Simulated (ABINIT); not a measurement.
Runs of ABINIT 10.8.3 (patched build) on Pb. It takes space group P6_3/mmc (No. 194, hexagonal). The conventional cell has a = 3.480 Å, b = 3.480 Å, c = 5.590 Å, α = 90.00°, β = 90.00°, γ = 120.00°. Around Pb (site symmetry -6m2) lie 12 Pb at 3.44 to 3.48 Å. This isn't the form of Pb at room conditions, which is fcc.

```tsv
level	gap on the mesh (eV)	pressure (GPa)	relaxed volume (Å³/atom)
BLYP	none	0.0	34.99
PBE	none	0.0	31.82
LDA	none	0.1	28.84
RPBE	none	0.0	(a)
PBEsol	none	0.0	(b)
```

Alike in all rows: task relaxation of cell and atoms; potentials or basis JTH PAW PBE v2.0; no spin polarisation; cell relaxed; k mesh 7 × 7 × 4; cutoff (eV) 707; smearing fermi-dirac 0.05 eV.

Estimate the missing entries.

(a) 33.24; (b) 29.80.

Caveats: the PAW data sets were made with another functional, which shifts forces and pressure a little (some runs); the volume moved by over 15 % (some runs).

A k mesh can miss the band edges, and the runs leave out spin-orbit coupling on Pb.

A gap of «none» marks a metal or a gap under the smearing width.

Wall time of the runs with 2 atoms in the input: LDA cell relaxation, 2.4 min; PBEsol cell relaxation, 2.8 min; PBE cell relaxation, 4 min; RPBE cell relaxation, 5 min; BLYP cell relaxation, 7 min. They ran on one thread of Arm Neoverse V1. This isn't a like-for-like benchmark. The hosts were shared, so the times are rough.
